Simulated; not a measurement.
## SrSnO3: frozen-core PAW against all-electron methods

```xyz
5
Lattice="4.0254 0.0000 0.0000 0.0000 4.0254 0.0000 0.0000 0.0000 4.0254" Properties=species:S:1:pos:R:3 pbc="T T T"
Sr    2.0127    2.0127    2.0127
Sn    0.0000    0.0000    0.0000
O     2.0127    0.0000    0.0000
O     0.0000    2.0127    0.0000
O     0.0000    0.0000    2.0127
```

Atoms are numbered in the order listed.

The cell comes from COD entry 1538368, which wasn't checked; take it as a given geometry. It is an old determination, and later ones may differ.

No spin–orbit coupling, which matters for the heavy atoms here.

Methods: DFT, PBE, PAW with the program's default frozen-core files, scalar-relativistic; DFT, PBE, all-electron PAW with datasets made for the crystal, scalar-relativistic; DFT, PBE, all-electron LAPW, scalar-relativistic.

For PAW: a Γ-centred 6×6×6 k mesh, Fermi–Dirac smearing of 0.01 eV, cutoff 420 eV, no spin polarisation. The crystal-made all-electron datasets (AE datasets) take a cutoff of 500 eV at this cell. LAPW targets a basis error of 1 meV/atom. The runs share mesh, smearing and spin set-up. Plane-wave (PAW) pressures include the program's estimate of the Pulay term.

Stress and pressure are positive in compression.

No spin–orbit coupling: at heavy atoms the gradients can be off by tens of per cent for that reason.

Levels count from the top of the valence band.

```csv
quantity,PAW,AE datasets,LAPW
pressure (GPa),9.90,9.83,9.83
band gap (eV),1.800,1.800,1.800
highest filled level at R (eV),0.000,0.000,0.000
lowest empty level at R (eV),5.684,5.681,5.681
highest filled level at Γ (eV),-0.843,-0.844,-0.844
lowest empty level at Γ (eV),1.800,1.800,1.800
field gradient Vzz at O3 (10²¹ V/m²),?,?,–
```

Task: What belongs in the row "field gradient Vzz at O3 (10²¹ V/m²)", column "PAW"?

Result: 8.63.

Task: What belongs in the row "field gradient Vzz at O3 (10²¹ V/m²)", column "AE datasets"?

Result: 8.52.

Run times: 3 timed runs behind this (inputs of 5 atoms) needed 26 to 56 s of wall time each, on 2 threads (processor not recorded). The program was a development build.
